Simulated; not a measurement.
ZrO2 (started from an entry of an open crystallographic database), relaxed with r2SCAN. It is cubic, Fm-3m (No. 225); a = 5.089 Å in the conventional setting, 10.99 Å³ an atom. Zr is surrounded by 8 O at 2.20 Å; O is surrounded by 4 Zr at 2.20 Å.

The axes x, y and z are those of this cell:
```
CELL_PARAMETERS angstrom
0.00000 2.54471 2.54471
2.54471 0.00000 2.54471
2.54471 2.54471 0.00000
ATOMIC_POSITIONS crystal
Zr 0.00000 0.00000 0.00000
O 0.25000 0.25000 0.25000
O 0.75000 0.75000 0.75000
```

Unstrained: With PBE the valence top lies at X and the conduction bottom at Γ, 3.361 eV higher; the smallest vertical gap, at X, is 3.803 eV. The r2SCAN gap is indirect, 3.887 eV (X to Γ), below the direct gap of 4.289 eV at X. The HSE06 gap is indirect, 4.980 eV (X to Γ), below the direct gap of 5.375 eV at X. Meshes: PBE 8×8×8, r2SCAN 8×8×8, HSE06 6×6×6. Strains are changes of length per length. After each strain the atoms were relaxed again with r2SCAN within the symmetry that the strain leaves, so tilts or polar shifts that break it weren't tested; points keep the names that they have in the unstrained zone. The values are computed, spin-unpolarised, and not measurements.

(1) Apply uniaxial +2.73 % along z, other directions held. How far does the gap move, against the unstrained cell?

(2) Estimate what isotropic -2.69 % on every length does to the gap.

(3) Apply epitaxial -2.18 % in the xy plane, free normal strain +0.86 %. How far does the gap move, against the unstrained cell?

(4) Apply uniaxial +3.83 % along x, other directions held. How far does the gap move, against the unstrained cell?

(5) Order the strained cells by their HSE06 gap, smallest first.
A. isotropic -2.69 % on every length
B. uniaxial +3.83 % along x, other directions held
C. uniaxial +2.73 % along z, other directions held
D. epitaxial -2.18 % in the xy plane

## Answers

(1) PBE: the gap goes from 3.361 to 3.048 eV (-0.313 eV). r2SCAN: the gap goes from 3.887 to 3.560 eV (-0.327 eV). HSE06: the gap goes from 4.980 to 4.639 eV (-0.341 eV). The r2SCAN energy rises by 13.9 meV an atom.

(2) PBE: the gap goes from 3.361 to 3.582 eV (+0.221 eV). r2SCAN: the gap goes from 3.887 to 4.135 eV (+0.248 eV). HSE06: the gap goes from 4.980 to 5.239 eV (+0.259 eV). The r2SCAN energy rises by 62.5 meV an atom.

(3) PBE: the gap goes from 3.361 to 3.159 eV (-0.202 eV). r2SCAN: the gap goes from 3.887 to 3.691 eV (-0.196 eV). HSE06: the gap goes from 4.980 to 4.777 eV (-0.203 eV). The r2SCAN energy rises by 21.4 meV an atom.

(4) PBE: the gap goes from 3.361 to 2.914 eV (-0.447 eV). r2SCAN: the gap goes from 3.887 to 3.421 eV (-0.466 eV). HSE06: the gap goes from 4.980 to 4.493 eV (-0.487 eV). The r2SCAN energy rises by 26.9 meV an atom.

(5) B (4.49 eV), C (4.64 eV), D (4.78 eV), A (5.24 eV).

The meshes of the hybrids are coarse, so their gaps aren't converged to the digits shown.

Wall-clock times with 3 atoms in the input: PBE single point (5 runs), 0.38 to 0.65 s each; r2SCAN single point (5 runs), 0.73 to 0.97 s each; HSE06 single point (5 runs), 15 to 16 s each. They ran on 4 threads of Intel Xeon Platinum 8488C (Sapphire Rapids). Launch command: `dft run input.yaml --threads 4 --pin off --max-ram 4608MiB --backend cpu --events-out ev --progress --plain --runs-dir out`. Each time covers all that its run computed. The hosts were shared with other jobs. The program was a development build.
